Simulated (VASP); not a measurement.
# Ni2H (P3m1) in VASP: single point with optB88-vdW

Aim: the single point of Ni2H with optB88-vdW.

All numbers are computed with VASP 6.6.1; they aren't measurements. Logs are shortened: lines on timing, memory, paths and dates and some standing lists are left out, and cuts for length are marked.

## (1) The crystal as given

It takes space group P3m1 (No. 156, trigonal). Conventional cell: a = 2.516 Å, b = 2.516 Å, c = 4.184 Å, α = 90.00°, β = 90.00°, γ = 120.00°. Around Ni (site symmetry 3m) lie 3 H at 1.80 Å. Ni (site symmetry 3m) is surrounded by 3 H at 1.82 Å. H (site symmetry 3m) has 6 Ni at 1.80 to 1.82 Å as nearest neighbours.

The cell comes from a database or a generator and needn't be the stable form of this composition.

## (2) Single point, optB88-vdW, non-collinear spin, antiferromagnetic start

INCAR

```
PREC     = Accurate       # precision mode
ENCUT    = 520            # plane-wave cutoff, eV
EDIFF    = 1E-6           # SCF threshold, eV
ISMEAR   = 0              # smearing method
SIGMA    = 0.05           # smearing width, eV
LREAL    = F              # projectors in reciprocal space
LASPH    = T              # aspherical terms in the spheres
NELM     = 120            # most SCF steps
ALGO     = Normal         # electronic algorithm
ISIF     = 2              # what is computed and relaxed
LWAVE    = F              # write WAVECAR
LCHARG   = F              # write CHGCAR
LNONCOLLINEAR= T              # non-collinear magnetism
MAGMOM   = 1 0 0 -1 0 0 0 0 0 # initial moments
LORBIT   = 11             # projections on sites
LMAXMIX  = 4              # l up to which the mixer works
GGA      = BO             # functional
LUSE_VDW = T            
AGGAC    = 0.0          
PARAM1   = 0.1833333333 
PARAM2   = 0.22         
NBANDS   = 34             # bands
```

KPOINTS

```
regular mesh
0
Gamma
  9 9 5
```

POSCAR

```
Ni2H
2.5156
    0.999984472730      0.000000000000      0.000000000000
   -0.499992236365      0.866011956790      0.000000000000
    0.000000000000      0.000000000000      1.663105224201
Ni H
2 1
Direct
    0.0000000000      0.0000000000      0.7705680900
    0.6666666667      0.3333333333      0.2886954600
    0.3333333333      0.6666666667      0.0247354500
```

Potentials or basis: VASP PAW PBE potentials, release 64 (Ni, H).

Command:

```console
> cat potpaw_PBE.64/Ni/POTCAR potpaw_PBE.64/H/POTCAR > POTCAR
> mpirun -np 1 vasp_ncl > vasp.out
```

OUTCAR:

```text
PREC = Accurate
   ENCUT = 520
   EDIFF = 1E-6
   ISMEAR = 0
   LREAL = F
   LASPH = T
   NELM = 120
   ISIF = 2
   LNONCOLLINEAR = T
   LORBIT = 11
   GGA = BO

 ion  position               nearest neighbor table
   1  0.000  0.000  0.771-   3 1.80   3 1.80   3 1.80   2 2.48   2 2.48   2 2.48   2 2.61   2 2.61
                             2 2.61
   2  0.667  0.333  0.289-   3 1.82   3 1.82   3 1.82   1 2.48   1 2.48   1 2.48   1 2.61   1 2.61
                             1 2.61
   3  0.333  0.667  0.025-   1 1.80   1 1.80   1 1.80   2 1.82   2 1.82   2 1.82

  LATTYP: Found a hexagonal cell.
 ALAT       =     2.5155609396
 C/A-ratio  =     1.6631310481

  Lattice vectors:

 A1 = (   2.5155609396,   0.0000000000,   0.0000000000)
 A2 = (  -1.2577804698,   2.1785396785,   0.0000000000)
 A3 = (   0.0000000000,   0.0000000000,   4.1837075020)

Analysis of symmetry for initial positions (statically):
=====================================================================
 Subroutine PRICEL returns:
 Original cell was already a primitive cell.

 Routine SETGRP: Setting up the symmetry group for a
 hexagonal supercell.

 Subroutine GETGRP returns: Found  6 space group operations
 (whereof  6 operations were pure point group operations)
 out of a pool of 24 trial point group operations.

The static configuration has the point symmetry C_3v.

Analysis of symmetry for dynamics (positions and initial velocities):
=====================================================================
 Subroutine PRICEL returns:
 Original cell was already a primitive cell.

 Routine SETGRP: Setting up the symmetry group for a
 hexagonal supercell.

 Subroutine GETGRP returns: Found  6 space group operations
 (whereof  6 operations were pure point group operations)
 out of a pool of 24 trial point group operations.

The dynamic configuration has the point symmetry C_3v.

Analysis of structural, dynamic, and magnetic symmetry:
=====================================================================
 Subroutine PRICEL returns:
 Original cell was already a primitive cell.

 Routine SETGRP: Setting up the symmetry group for a
 hexagonal supercell.

 Subroutine GETGRP returns: Found  2 space group operations
 (whereof  2 operations were pure point group operations)
 out of a pool of 24 trial point group operations.

The overall configuration has the point symmetry C_1h.

[... 139 lines left out ...]
 number of electron      21.0000003 magnetization       0.0311403     -0.0000000     -0.0000000

 number of electron      21.0000003 magnetization       0.0027366      0.0000000      0.0000000

 number of electron      21.0000003 magnetization       0.0150018     -0.0000000      0.0000000

 Free energy of the ion-electron system (eV)
  ---------------------------------------------------
  ext. energy  EPLUGINS =         0.00000000
  ---------------------------------------------------
  free energy    TOTEN  =        -8.64869142 eV

  energy without entropy =       -8.64325664  energy(sigma->0) =       -8.64597403

 E-fermi :   9.2762     XC(G=0): -13.4042

 val. band max:        9.2735804367   @ k =  -0.1111  -0.1111  -0.4000
 cond. band min:       9.2795581745   @ k =  -0.1111  -0.1111  -0.4000
 fundamental gap:      0.0059777378
 Fermi energy:         9.2762445423

 k-point     1 :       0.0000    0.0000    0.0000
  band No.  band energies     occupation
      1      -2.0577      1.00000
      2      -2.0568      1.00000
      3       4.6799      1.00000
      4       4.6833      1.00000
      5       6.4035      1.00000
      6       6.4039      1.00000
[... 853 lines left out ...]
     32      24.9450      0.00000
     33      28.4111      0.00000

 [... further k-points ...]

 [bands above 33 left out]

------------------------ aborting loop because EDIFF is reached ----------------------------------------

  FORCE on cell =-STRESS in cart. coord.  units (eV):
  Direction    XX          YY          ZZ          XY          YZ          ZX
  --------------------------------------------------------------------------------------
  -------------------------------------------------------------------------------------
  Total        1.0729471      1.0729004      0.8556372      0.0000000      0.0000019      0.0000000
  in kB       74.9768622     74.9735960     59.7913876      0.0000000      0.0001300      0.0000000
  external PRESSURE =      69.9139486 kB  Pullay stress =       0.0000000 kB

 VOLUME and BASIS-vectors are now :
 -----------------------------------------------------------------------------
  energy-cutoff  :      520.00
  volume of cell :       22.93
      direct lattice vectors                 reciprocal lattice vectors
     2.515560940  0.000000000  0.000000000     0.397525651  0.229511542  0.000000000
    -1.257780470  2.178539679  0.000000000     0.000000000  0.459023083  0.000000000
     0.000000000  0.000000000  4.183707502     0.000000000  0.000000000  0.239022446

 POSITION                                       TOTAL-FORCE (eV/Angst)
 -----------------------------------------------------------------------------------
      0.00000      0.00000      3.22383        -0.000000     -0.000001     -0.113307
      1.25778      0.72618      1.20782         0.000000      0.000002      0.078349
     -0.00000      1.45236      0.10349        -0.000000     -0.000001      0.034958
 -----------------------------------------------------------------------------------
    total drift:                               -0.000001      0.000003      0.000034

  FREE ENERGIE OF THE ION-ELECTRON SYSTEM (eV)
  ---------------------------------------------------
  free  energy   TOTEN  =        -8.6486914245 eV

  energy  without entropy=       -8.6432566384  energy(sigma->0) =       -8.64597403

Total vdW correction in eV:      3.5978222

 total charge

# of ion       s       p       d       tot
------------------------------------------
    1        0.458   0.528   8.462   9.448
    2        0.456   0.519   8.457   9.432
    3        0.525   0.040   0.000   0.565
--------------------------------------------------
tot          1.439   1.087  16.919  19.445

 magnetization (x)

# of ion       s       p       d       tot
------------------------------------------
    1       -0.000  -0.000   0.031   0.031
    2        0.000  -0.000  -0.019  -0.018
    3       -0.000  -0.000   0.000  -0.000
--------------------------------------------------
tot         -0.000  -0.000   0.013   0.012

 magnetization (y)

# of ion       s       p       d       tot
------------------------------------------
    1        0.000   0.000   0.000   0.000
    2        0.000   0.000   0.000   0.000
    3        0.000   0.000   0.000   0.000
--------------------------------------------------
tot          0.000   0.000   0.000   0.000

 magnetization (z)

# of ion       s       p       d       tot
------------------------------------------
    1        0.000   0.000   0.000   0.000
    2        0.000   0.000   0.000   0.000
    3        0.000   0.000   0.000   0.000
--------------------------------------------------
tot          0.000   0.000   0.000   0.000
```

It took 8.1 min on 1 thread of Intel Xeon Platinum 8488C (Sapphire Rapids), shared host; peak memory 0.52 GiB.

Results:

```
Free energy                                           : -8.6487 eV
Pressure                                              : 7.0 GPa
Largest force                                         : 0.113 eV/Å
Band gap on the k mesh                                : none (metal or under the smearing width)
Net moment                                            : 0.02 μB per cell
Valence electrons inside the program's atomic spheres : Ni 9.45, 9.43; H 0.56
```

Forces in eV/Å, atoms in the order of the input:
```
Ni   0.000  0.000 -0.113
Ni   0.000  0.000  0.078
H    0.000  0.000  0.035
```

Moments on the atoms (μB; x, y, z):
```
Ni   0.03  0.00  0.00
Ni  -0.02  0.00  0.00
H    0.00  0.00  0.00
```

Caveat: the PAW data sets were made with another functional, which shifts forces and pressure a little.
